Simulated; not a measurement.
# SnS (Cmcm): single point with PBE

Aim: the single point of SnS with PBE.

All numbers are computed with an electronic-structure code; they aren't measurements. Logs are shortened: lines on timing, memory, paths and dates and some standing lists are left out, and cuts for length are marked.

## (1) The crystal as given

It takes space group Cmcm (No. 63, orthorhombic). Conventional cell: a = 4.148 Å, b = 11.480 Å, c = 4.177 Å, α = 90.00°, β = 90.00°, γ = 90.00°. Sn (site symmetry m2m) is surrounded by 5 S at 2.63 to 2.96 Å. S (site symmetry m2m) has 5 Sn at 2.63 to 2.96 Å as nearest neighbours.

Measurements of this composition are mostly on another form, of space group No. 62.

## (2) Single point, PBE

Input file input.yaml:

```yaml
crystal:
  lattice:
    - [2.074, -5.74, 0.0]
    - [2.074, 5.74, 0.0]
    - [0.0, 0.0, 4.177]
  atoms:
    - { symbol: Sn, position: [0.12, 0.88, 0.75] }
    - { symbol: Sn, position: [0.88, 0.12, 0.25] }
    - { symbol: S, position: [0.349, 0.651, 0.75] }
    - { symbol: S, position: [0.651, 0.349, 0.25] }
hamiltonian:
  xc: pbe
  pseudopotentials: { kind: paw }
kpoints:
  mp_grid: { grid: [7, 7, 7] }
scf:
  occupations: { method: gaussian, width: 0.028 }
output:
  forces: true
  stress: true
  eigenvalues: true
```

Potentials or basis: built-in PAW.

Run with:

```
> dft run input.yaml --threads 2 --pin off --max-ram 5632MiB --backend cpu --events-out ev --progress --plain --runs-dir out
```

Standard output:

```text
Warning: RAYON_NUM_THREADS=2 ignored (pool sized by the plan → 2); use --threads N
Engine: dft, x86_64-unknown-linux-gnu
Pseudopotentials: kind: paw
Pseudopotential: Sn, paw, valence charge 14, recommended cutoff 420 eV (normal), Sn.paw
Pseudopotential: S, paw, valence charge 6, recommended cutoff 420 eV (normal), S.paw
Functional definition: PBE
  parameter kappa = 0.804
  parameter beta = 0.06672455060314922
  exchange = pbe_x(kappa = kappa, mu = beta*pi^2/3)
  correlation = pbe_c(beta = beta)
Crystal: 4 atoms, lattice volume = 99.452 Å³
Basis set: ecut = 420 eV, 1941 PW (Γ), exchange–correlation on 90×90×60 points (8 copies of the dense FFT grid, shifted against one another)
Bands: 24, of which v1, the nominal top of the filled ones, is band 20 counted from 1 (19 counted from 0)
Symmetry: 8 space group operations
Space group: Cmcm (ITA 63), of the structure as read, at distance tolerance 4.6e-5 Å
k-points: 64 of 343
Non-local potential: Sn, projectors of the file, l = 0: 2, l = 1: 2, l = 2: 2, l = 3: 2
Non-local potential: S, projectors of the file, l = 0: 2, l = 1: 2, l = 2: 2
PAW form: soft (Blöchl's): semilocal exchange-correlation on the pseudo side does not see the compensation charge
PAW one-centre angular grid: Sn, 590 points (default); XC on 64 Gauss nodes
PAW one-centre angular grid: S, 110 points (default); XC on 64 Gauss nodes
Initial density: superposition of atomic densities (neutral atoms: chi_scale 0, normalization atom), corrected by the library's trained network
Initial wavefunctions: pseudopotential atomic-orbital guess
Functional: x = pbe(κ = 0.804, μ = 0.2195149727645171), c = pbe(β = 0.06672455060314922)
SCF iter   1: F=—  HF=-13854.257999 eV  |F-HF|=—  |Δ(HF+E_count)|=         —  Δρ=1.41e-3  dr2=1.90e-3  ethr=1.77e-3  ⟨swp⟩=6.8  Hψ=7606  notcnv=0
preconditioner: auto → Resta (q_TF=auto, 2.344 Å⁻¹)  ε∞=3.2  [insulator: Δε(μ)=0.853 eV  Ē_g=16.039 eV  σ=0.028 eV  W_gap=1.00  n_scr=26 (ndim 8)  ℏωp=23.5 eV  f_vac=0.000  D(μ)=0.00/eV (n_scr^D=0)  ε∞_Penn≈3.2]
SCF iter   2: F=—  HF=-13854.257027 eV  |F-HF|=—  |Δ(HF+E_count)|=   9.72e-4  Δρ=7.37e-4  dr2=3.85e-4  ethr=4.74e-6  ⟨swp⟩=2.0  Hψ=3445  notcnv=0
SCF iter   3: F=—  HF=-13854.257281 eV  |F-HF|=—  |Δ(HF+E_count)|=   2.54e-4  Δρ=3.13e-4  dr2=6.93e-5  ethr=9.62e-7  ⟨swp⟩=2.0  Hψ=2815  notcnv=0
SCF iter   4: F=—  HF=-13854.257254 eV  |F-HF|=—  |Δ(HF+E_count)|=   2.62e-5  Δρ=8.09e-5  dr2=5.54e-6  ethr=1.73e-7  ⟨swp⟩=2.0  Hψ=2047  notcnv=0
SCF iter   5: F=—  HF=-13854.257257 eV  |F-HF|=—  |Δ(HF+E_count)|=   2.04e-6  Δρ=1.36e-5  dr2=2.61e-7  ethr=1.39e-8  ⟨swp⟩=2.0  Hψ=2816  notcnv=0
SCF iter   6: F=-13854.257257 eV  HF=-13854.257257 eV  |F-HF|=1.80e-8  |Δ(HF+E_count)|=   9.68e-8  Δρ=4.74e-6  dr2=1.95e-8  ethr=2.50e-10  ⟨swp⟩=6.5  Hψ=6795  notcnv=0
SCF 1 converged in 6 iterations: F = -13854.257257 eV  dr2 = 1.95e-8
SCF converged after 6 iterations
Free energy (F): -13854.257257 eV
Harris-Foulkes:  -13854.257257 eV  (|F-HF|=1.80e-8)
Internal energy: -13854.257257 eV  (E = F + TS)
E sigma→0 (E₀):  -13854.257257 eV
Fermi energy:    8.260408 eV
--- Per-component energies (eV) ---
  E_band       = -215.696301
  E_kinetic    = 580.935548
  E_local      = -2169.598321  (includes V_loc(G=0)·N_el)
  E_nonlocal   = -8.594772
  E_hartree    = 1229.206757
  E_xc         = -959.562860
  E_vxc        = -366.434947  (∫ρ·V_xc dr)
  E_paw        = -9467.082027  (= ΣΔE_a)
  E_vpaw       = -710.417077  (= ΣTr[D̂ρ^β])
  E_aug_tail   = 0.000002  (compensation charges beyond the density's cutoff)
  E_ewald      = -3059.561584
  E_smearing   = -0.000000  (= −TS)
  E_closure    = -0.000000  (closes the sum)
  Σ components = -13854.257257   (vs F -13854.257257, Δ=0.00e0)
--- Forces (eV/Å), atoms counted from 1 ---
  atom   1  Sn     0.00000000    -0.42697091     0.00000000
  atom   2  Sn     0.00000000     0.42697091     0.00000000
  atom   3  S      0.00000000     0.03554624     0.00000000
  atom   4  S      0.00000000    -0.03554624     0.00000000
  max |Σ_I F_I| component: 5.55e-17 eV/Å
--- Stress (GPa, compression-positive) ---
       -1.879532       0.000000       0.000000
        0.000000      -0.332065       0.000000
        0.000000       0.000000      -1.875740
  P = ⅓ Tr σ = -1.3624 GPa (-13.624 kbar)
--- Band table (eV; the first three rows and the last of 64) ---
  k-point 0: bands = ["-13.4861", "-13.4840", "-13.4629", "-13.4577", "-13.4574", "-13.4377", "-13.4170", "-13.4118", "-13.4094", "-13.3719", "-5.5648", "-3.8867", "2.0055", "2.2532", "3.4065", "4.3910", "4.8214", "5.6609", "6.1335", "7.2955", "11.6947", "11.7434", "11.9152", "12.2265"]
  k-point 1: bands = ["-13.4844", "-13.4809", "-13.4648", "-13.4600", "-13.4576", "-13.4328", "-13.4157", "-13.4128", "-13.4089", "-13.3754", "-5.4564", "-3.9029", "1.6139", "2.1880", "3.2612", "4.7191", "4.9593", "5.7729", "6.3719", "7.1579", "11.1424", "11.2091", "11.8988", "12.2163"]
  k-point 2: bands = ["-13.4804", "-13.4764", "-13.4688", "-13.4655", "-13.4518", "-13.4217", "-13.4169", "-13.4128", "-13.4082", "-13.3843", "-5.1509", "-4.0044", "1.0331", "1.7367", "3.3971", "5.0520", "5.3420", "6.0323", "6.8919", "6.9666", "10.1183", "10.2608", "10.4170", "11.3246"]
  k-point 63: bands = ["-13.4781", "-13.4736", "-13.4694", "-13.4662", "-13.4453", "-13.4381", "-13.4156", "-13.4088", "-13.3951", "-13.3896", "-4.5972", "-4.3010", "0.1638", "0.6348", "5.6337", "5.6985", "6.0736", "6.1611", "6.7167", "7.2358", "9.1638", "10.0782", "10.2418", "10.6944"]
```

It took 7 s on 2 threads of Intel Xeon at 2.70GHz, shared host; peak memory 0.47 GiB.

What came out:

* Free energy: -13854.2573 eV
* Pressure: -1.4 GPa
* Largest force: 0.427 eV/Å
* Band gap on the k mesh: 0.85 eV, indirect (least direct gap 0.98 eV)

Forces on the atoms (eV/Å):
```
Sn   0.000 -0.427  0.000
Sn   0.000  0.427  0.000
S    0.000  0.036  0.000
S    0.000 -0.036  0.000
```

Levels at points of the mesh, in eV from the valence-band top:
```tsv
k point	band 18	band 19	band 20	band 21	band 22	band 23
(0.00, 0.00, 0.00)	-2.17	-1.70	-0.54	3.86	3.91	4.08
```

Caveat: odd divisions of the mesh miss points on the zone boundary, where band edges often lie, so the gap on the mesh can be too wide; spin-orbit coupling is left out, which moves the levels of the heavy elements; the cell was measured hot, at 905 K. A k mesh can miss the band edges.
